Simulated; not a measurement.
# TiRh (Pm-3m): a series of runs, part 2 of 2

## 3. Relaxation of cell and atoms, PBEsol

input.yaml reads:

```yaml
crystal:
  lattice:
    - [3.115202, 0.0, 0.0]
    - [0.0, 3.115202, 0.0]
    - [0.0, 0.0, 3.115202]
  atoms:
    - { symbol: Rh, position: [0.0, 0.0, 0.0] }
    - { symbol: Ti, position: [0.5, 0.5, 0.5] }
hamiltonian:
  xc: pbesol
  pseudopotentials: { kind: paw }
kpoints:
  mp_grid: { grid: [9, 9, 9] }
scf:
  occupations: { method: fermi_dirac, width: 0.05 }
output:
  forces: true
  stress: true
  eigenvalues: true
relax:
  f_tol: 0.01
  max_steps: 40
  cell: { stress_tol: 0.05 }
```

Potentials or basis: built-in PAW.

Command:

```sh
$ dft run input.yaml --threads 2 --pin off --max-ram 5632MiB --backend cpu --events-out ev --progress --plain --runs-dir out
```

Output:

```text
Warning: RAYON_NUM_THREADS=2 ignored (pool sized by the plan → 2); use --threads N
Engine: dft, aarch64-unknown-linux-gnu
Pseudopotentials: kind: paw
Pseudopotential: Rh, paw, valence charge 17, recommended cutoff 420 eV (normal), Rh.paw
Pseudopotential: Ti, paw, valence charge 12, recommended cutoff 420 eV (normal), Ti.paw
Functional definition: PBEsol
  exchange = pbesol_x
  correlation = pbesol_c
Crystal: 2 atoms, lattice volume = 30.231 Å³
Basis set: ecut = 420 eV, 619 PW (Γ), exchange–correlation on 48×48×48 points (8 copies of the dense FFT grid, shifted against one another)
Bands: 19, of which v1, the nominal top of the filled ones, is band 15 counted from 1 (14 counted from 0)
Symmetry: 48 space group operations
Space group: Pm-3m (ITA 221), of the structure as read, at distance tolerance 3.1e-5 Å
k-points: 35 of 729
Non-local potential: Rh, projectors of the file, l = 0: 3, l = 1: 2, l = 2: 2, l = 3: 1
Non-local potential: Ti, projectors of the file, l = 0: 3, l = 1: 2, l = 2: 3, l = 3: 1
PAW form: soft (Blöchl's): semilocal exchange-correlation on the pseudo side does not see the compensation charge
PAW frozen core: Rh, regenerated for the run's functional, and the local potential with it (the file was generated under x = pbe(κ = 0.804, μ = 0.2195149727645171), c = pbe(β = 0.06672455060314922))
PAW frozen core: Ti, regenerated for the run's functional, and the local potential with it (the file was generated under x = pbe(κ = 0.804, μ = 0.2195149727645171), c = pbe(β = 0.06672455060314922))
PAW one-centre angular grid: Rh, 590 points (default); XC on 64 Gauss nodes
PAW one-centre angular grid: Ti, 590 points (default); XC on 64 Gauss nodes
[... 83 lines left out ...]
  E_ewald      = -3646.590966
  E_core_change = 0.415584  (= ΣΔE_core)
  E_smearing   = -0.028909  (= −TS)
  E_closure    = -0.000000  (closes the sum)
  Σ components = -8814.098148   (vs F -8814.098148, Δ=0.00e0)
--- Forces (eV/Å), atoms counted from 1 ---
  atom   1  Rh    -0.00000000     0.00000000    -0.00000000
  atom   2  Ti     0.00000000     0.00000000     0.00000000
  max |Σ_I F_I| component: 3.16e-30 eV/Å
--- Stress (GPa, compression-positive) ---
        0.001543      -0.000000      -0.000000
       -0.000000       0.001543      -0.000000
       -0.000000      -0.000000       0.001543
  P = ⅓ Tr σ = 0.0015 GPa (0.015 kbar)
--- Band table (eV; the first three rows and the last of 35) ---
  k-point 0: bands = ["-59.7646", "-38.1098", "-27.6554", "-27.6554", "-27.6554", "-14.3520", "-14.3520", "-14.3520", "11.4333", "13.6903", "13.6903", "16.6934", "16.6934", "16.6934", "19.9650", "19.9650", "21.7423", "21.7423", "21.7423"]
  k-point 1: bands = ["-59.7638", "-38.1078", "-27.6660", "-27.6541", "-27.6541", "-14.3810", "-14.3514", "-14.3514", "11.6822", "13.8005", "13.8597", "16.6523", "16.6523", "16.7598", "19.7672", "20.0356", "21.3602", "21.3602", "21.6357"]
  k-point 2: bands = ["-59.7618", "-38.1026", "-27.6926", "-27.6506", "-27.6506", "-14.4541", "-14.3501", "-14.3501", "12.3779", "14.1127", "14.3129", "16.5549", "16.5549", "16.9408", "19.2368", "20.1884", "20.5853", "20.5853", "21.3537"]
  k-point 34: bands = ["-59.7453", "-38.0467", "-27.7326", "-27.7320", "-27.7320", "-14.5411", "-14.5411", "-14.5387", "14.8598", "14.9775", "14.9775", "17.0487", "17.0487", "17.1559", "18.5720", "18.5720", "21.6010", "21.6010", "26.6638"]
--- Relaxed structure (4 steps of the walk, 4 accepted, 1 SCFs on fresh bases) ---
  F+E_penalty+E_count = -8814.09814811 eV   max|allowed force component| = 1.578e-30 eV/Å   (the final SCF, on the basis selected at the relaxed cell)
  cell:  # Å, volume = 28.9811 Å³
    - [3.071649675153432, 9.067920154823235e-34, -6.981496048403729e-34]
    - [1.2919780043597708e-33, 3.071649675153432, -6.419766481290786e-35]
    - [-1.211730923343636e-33, 0.0, 3.071649675153432]
  atoms:
    - { symbol: Rh, position: [2.318384904555644e-35, 1.9319874204670394e-36, 1.2879916136450831e-36] }
    - { symbol: Ti, position: [0.5, 0.5, 0.5] }
```

It took 4.5 s on 2 threads of Arm Neoverse V1, shared host; peak memory 0.32 GiB.

Results:

* Free energy: -8814.0981 eV
* Relaxed volume: 14.49 Å³/atom
* Relaxed cell: a = 3.072 Å, b = 3.072 Å, c = 3.072 Å, α = 90.00°, β = 90.00°, γ = 90.00°
* Space group after relaxing (to 0.05 Å): Pm-3m (No. 221)
* Energy gained by relaxing: 16.2 meV/atom
* Ionic steps: 5
* Pressure after relaxing: 0.0 GPa
* Band gap on the k mesh: none (metal or under the smearing width)

The path:
```csv
step,energy change (eV),largest force (eV/Å),volume (Å³)
1,0.0000,0.0000,30.23
2,-0.0032,0.0000,27.86
3,-0.0326,0.0000,29.06
4,-0.0327,0.0000,28.98
5,-0.0324,0.0000,28.98
```

Final structure:
```xyz
2
Lattice="3.0716 0.0000 0.0000 0.0000 3.0716 0.0000 0.0000 0.0000 3.0716" Properties=species:S:1:pos:R:3 pbc="T T T"
Rh    0.0000    0.0000    0.0000
Ti    1.5358    1.5358    1.5358
```

Caveat: the plane-wave basis is chosen anew once the cell has moved, so the energies of steps on either side of that aren't comparable; the PAW data sets come from PBE, with cores solved anew for the run's functional, which leaves a small shift of forces and pressure.

## 4. Single point, PBE

input.yaml reads:

```yaml
crystal:
  lattice:
    - [3.115202, 0.0, 0.0]
    - [0.0, 3.115202, 0.0]
    - [0.0, 0.0, 3.115202]
  atoms:
    - { symbol: Rh, position: [0.0, 0.0, 0.0] }
    - { symbol: Ti, position: [0.5, 0.5, 0.5] }
hamiltonian:
  xc: pbe
  pseudopotentials: { kind: paw }
kpoints:
  mp_grid: { grid: [9, 9, 9] }
scf:
  occupations: { method: gaussian, width: 0.013 }
output:
  forces: true
  stress: true
  eigenvalues: true
  write_density: true
  write_potential: true
  elf: true
  volumetric_format: npy
```

Command:

```sh
$ dft run input.yaml --threads 2 --pin off --max-ram 5632MiB --backend cpu --events-out ev --progress --plain --runs-dir out
```

Run time: 1.1 s. Hardware: 2 threads of Arm Neoverse V1, shared host; peak memory 0.3 GiB.

It converged, with:

* Free energy: -8903.9855 eV
* Pressure: -0.9 GPa
* Band gap on the k mesh: none (metal or under the smearing width)

Levels at points of the mesh, in eV from the Fermi level:
```csv
k point,band 11,band 12,band 13,band 14,band 15,band 16,band 17,band 18
"(0.00, 0.00, 0.00)",-5.16,-2.36,-2.36,-2.36,0.74,0.74,2.38,2.38
```

## 5. Single point, PBE

input.yaml, as its differences from that of step 4:

```diff
@@ -14,3 +14,3 @@
 scf:
-  occupations: { method: gaussian, width: 0.013 }
+  occupations: { method: gaussian, width: 0.014 }
 output:
@@ -19,5 +19 @@
   eigenvalues: true
-  write_density: true
-  write_potential: true
-  elf: true
-  volumetric_format: npy
```

Potentials or basis: built-in PAW.

Command:

```sh
$ dft run input.yaml --threads 2 --pin off --max-ram 5632MiB --backend cpu --events-out ev --progress --plain --runs-dir out
```

Output:

```text
Warning: RAYON_NUM_THREADS=2 ignored (pool sized by the plan → 2); use --threads N
[... 4 set-up lines as earlier in the session ...]
Functional definition: PBE
  parameter kappa = 0.804
  parameter beta = 0.06672455060314922
  exchange = pbe_x(kappa = kappa, mu = beta*pi^2/3)
  correlation = pbe_c(beta = beta)
Crystal: 2 atoms, lattice volume = 30.231 Å³
Basis set: ecut = 420 eV, 619 PW (Γ), exchange–correlation on 48×48×48 points (8 copies of the dense FFT grid, shifted against one another)
Bands: 19, of which v1, the nominal top of the filled ones, is band 15 counted from 1 (14 counted from 0)
[... 2 set-up lines as earlier in the session ...]
k-points: 35 of 729
[... 7 set-up lines as earlier in the session ...]
Functional: x = pbe(κ = 0.804, μ = 0.2195149727645171), c = pbe(β = 0.06672455060314922)
SCF iter   1: F=—  HF=-8903.984963 eV  |F-HF|=—  |Δ(HF+E_count)|=         —  Δρ=2.65e-3  dr2=7.15e-4  ethr=1.77e-3  ⟨swp⟩=5.0  Hψ=2698  notcnv=0
[... 10 lines left out ...]
Free energy (F): -8903.985585 eV
Harris-Foulkes:  -8903.985585 eV  (|F-HF|=2.31e-10)
Internal energy: -8903.984077 eV  (E = F + TS)
E sigma→0 (E₀):  -8903.984831 eV
Entropy (-TS):   -0.001509 eV (-0.754 meV/atom)
Fermi energy:    18.369365 eV
--- Per-component energies (eV) ---
  E_band       = -265.599107
  E_kinetic    = 845.998705
  E_local      = -2493.362375  (includes V_loc(G=0)·N_el)
  E_nonlocal   = 361.739082
  E_hartree    = 931.492402
  E_xc         = -320.142287
  E_vxc        = -401.529405  (∫ρ·V_xc dr)
  E_paw        = -4634.101077  (= ΣΔE_a)
  E_vpaw       = -441.431363  (= ΣTr[D̂ρ^β])
  E_aug_tail   = 0.000990  (compensation charges beyond the density's cutoff)
  E_ewald      = -3595.609516
  E_smearing   = -0.001509  (= −TS)
  E_closure    = -0.000000  (closes the sum)
  Σ components = -8903.985585   (vs F -8903.985585, Δ=0.00e0)
--- Forces (eV/Å), atoms counted from 1 ---
  atom   1  Rh    -0.00000000     0.00000000     0.00000000
  atom   2  Ti     0.00000000     0.00000000    -0.00000000
  max |Σ_I F_I| component: 3.68e-30 eV/Å
--- Stress (GPa, compression-positive) ---
       -0.861258       0.000000       0.000000
        0.000000      -0.861258       0.000000
        0.000000       0.000000      -0.861258
  P = ⅓ Tr σ = -0.8613 GPa (-8.613 kbar)
--- Band table (eV; the first three rows and the last of 35) ---
  k-point 0: bands = ["-60.5275", "-39.2437", "-28.3950", "-28.3950", "-28.3950", "-15.3879", "-15.3879", "-15.3879", "10.8671", "13.2134", "13.2134", "16.0099", "16.0099", "16.0099", "19.1065", "19.1065", "20.7463", "20.7463", "20.7463"]
  k-point 1: bands = ["-60.5269", "-39.2420", "-28.4040", "-28.3939", "-28.3939", "-15.4121", "-15.3873", "-15.3873", "11.1058", "13.3182", "13.3694", "15.9709", "15.9709", "16.0723", "18.9259", "19.1710", "20.3978", "20.3978", "20.6489"]
  k-point 2: bands = ["-60.5253", "-39.2376", "-28.4267", "-28.3911", "-28.3911", "-15.4730", "-15.3859", "-15.3859", "11.7761", "13.6150", "13.7839", "15.8779", "15.8779", "16.2421", "18.4398", "19.3095", "19.6834", "19.6834", "20.3910"]
  k-point 34: bands = ["-60.5120", "-39.1926", "-28.4601", "-28.4596", "-28.4596", "-15.5457", "-15.5457", "-15.5439", "14.2537", "14.3629", "14.3629", "16.3628", "16.3628", "16.4601", "17.7784", "17.7784", "20.6293", "20.6293", "25.5129"]
```

Wall time 0.91 s (2 threads of Arm Neoverse V1, shared host); peak memory 0.3 GiB.

What came out:

```
Free energy            : -8903.9856 eV
Pressure               : -0.9 GPa
Band gap on the k mesh : none (metal or under the smearing width)
```

## 6. Overview

```csv
task,level,cell,smearing,gap on the mesh (eV),pressure (GPa),relaxed volume (Å³/atom)
relaxation of cell and atoms,LDA,relaxed,fermi-dirac 0.05 eV,none,0.0,14.11
relaxation of cell and atoms,PBEsol,relaxed,fermi-dirac 0.05 eV,none,0.0,14.49
single point,PBE,as given,gaussian 0.013 eV,none,-0.9,-
single point,PBE,as given,gaussian 0.014 eV,none,-0.9,-
```

Alike in all rows: potentials or basis built-in PAW; no spin polarisation; k mesh 9 × 9 × 9; cutoff (eV) 420.

Caveats: the plane-wave basis is chosen anew once the cell has moved, so the energies of steps on either side of that aren't comparable (some runs); the PAW data sets come from PBE, with cores solved anew for the run's functional, which leaves a small shift of forces and pressure (some runs).

Total energies depend on the potentials used, so only differences within one code and one set of settings carry meaning.
